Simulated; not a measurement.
# K3Nb3B2O12: Coordination and O-17 quadrupole coupling

Cell: a COD entry, atoms as given.

Space group P-62m (No. 189); a = 8.7790, c = 3.9830 Å, γ = 120.00°.

| site | Wyckoff | site symmetry | x | y | z |
| --- | --- | --- | --- | --- | --- |
| K | 3g | m2m | 0.4026 | 0.0000 | 0.5000 |
| Nb | 3f | m2m | 0.7532 | 0.0000 | 0.0000 |
| B | 2c | -6.. | 0.6667 | 0.3333 | 0.0000 |
| O9 | 6j | m.. | 0.4998 | 0.3076 | 0.0000 |
| O15 | 3g | m2m | 0.7390 | 0.0000 | 0.5000 |
| O18 | 3f | m2m | 0.1807 | 0.0000 | 0.0000 |

One atom of each set is listed.

Computed with an electronic-structure code: DFT, PBE, plane waves and PAW, scalar-relativistic, 420 eV cutoff, Γ-centred 3×3×5 k-points, Fermi–Dirac smearing 0.02 eV.

Q(O-17) = -25.58 mb.

(1) Rank these O sites by |C_Q|, smallest first.
A. O18: 2 Nb at 1.94 Å, angle 150°; also 2 K at 2.79 Å
B. O9: 1 B at 1.37 Å, 1 Nb at 2.01 Å, angle 175°; also 4 K at 3.00–3.11 Å
C. O15: 2 Nb at 2.00 Å, angle 173°; also 3 K at 2.95–3.11 Å

Answers

(1) A (0.728 MHz, η = 0.58), C (0.983 MHz, η = 0.35), B (3.79 MHz, η = 0.81).

At O18 V_zz runs parallel to the line that joins its two neighbours (within 1°). At O15 V_zz points along the line of its two bonds (within 1°).

At this cell the principal stresses reach 5 GPa in size with PBE, which can matter for small gradients. The largest force is 0.4 eV/Å, so the atoms aren't at the calculated equilibrium and relaxing them would move these values. Without spin–orbit coupling (the program notes it for Nb) the gradients can shift by some per cent, and by up to a factor of two, as the program warns.

A run of the calculation behind this (20 atoms in its input) took 27 s of wall time on one thread of Intel Xeon Platinum 8488C (Sapphire Rapids). The command was `dft run input.yaml --threads 1 --pin off --max-ram 2560MiB --backend cpu --events-out ev --progress --plain --runs-dir out`. The host was shared, and the program was a development build.
